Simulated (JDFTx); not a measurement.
Set up this calculation in JDFTx 1.7.0 (patched build), as the native input.

| Property | Result |
| --- | --- |
| Task | single point |
| Functional | LDA |
| Potentials or basis | PseudoDojo-SR-LDA-0.4.1-standard with smoothed tails |
| Cutoff | 1143 eV |
| Density cutoff | 9143 eV |
| k mesh | 8 × 8 × 8 |
| Occupations | gaussian, width 0.01 eV |
| Spin | no spin polarisation |
| Local potential set to -Z/r beyond | 6 bohr |
| Bands | 22 |
| Density cutoff over wavefunction cutoff | 8 |
| Max SCF steps | 100 |
| SCF threshold on the energy | 1e-09 Ha |
| Solver of the electrons | scf |
| Further solve for the empty bands | yes |

Crystal: SbAs.

```xyz
2
Lattice="2.0327 1.1736 3.7166 -2.0327 1.1736 3.7166 0.0000 -2.3472 3.7166" Properties=species:S:1:pos:R:3 pbc="T T T"
Sb    0.0000    0.0000    8.5954
As    0.0000    0.0000    2.5544
```

The cell is a database's computed one.

The input as run:

SbAs.in

```
lattice \
    3.8412729801    -3.8412729801     0.0000000000 \
    2.2177599891     2.2177599891    -4.4355199781 \
    7.0233453433     7.0233453433     7.0233453433
coords-type Cartesian
ion Sb     0.0000000000     0.0000000001    16.2429242769 1
ion As     0.0000000000     0.0000000000     4.8271538932 1

ion-species pseudo/Sb.upf
ion-species pseudo/As.upf
elec-cutoff 42 336
elec-ex-corr lda-PW
kpoint-folding 8 8 8
elec-smearing Gauss 0.00018374661
elec-n-bands 22
electronic-SCF nIterations 100 energyDiffThreshold 1e-09
electronic-minimize nIterations 30 energyDiffThreshold 1e-7
converge-empty-states yes
forces-output-coords Cartesian

dump-name run.$VAR
dump End Ecomponents EigStats BandEigs Kpoints Forces Stress
```

Potentials or basis: PseudoDojo-SR-LDA-0.4.1-standard with smoothed tails.

Launch:

```console
$ jdftx -c 1 -i SbAs.in -o SbAs.out
```

It gave:

| Item | Value |
| --- | --- |
| Pressure | -3.0 GPa |
| Largest force | 0.013 eV/Å |
| Band gap on the k mesh | none (metal or under the smearing width) |
| Loewdin charges | Sb +0.27; As -0.21 e |

It took 5 min on 1 thread of Intel(R) Xeon(R) 6975P-C (Granite Rapids), with other jobs on the host, peak memory 0.33 GiB.
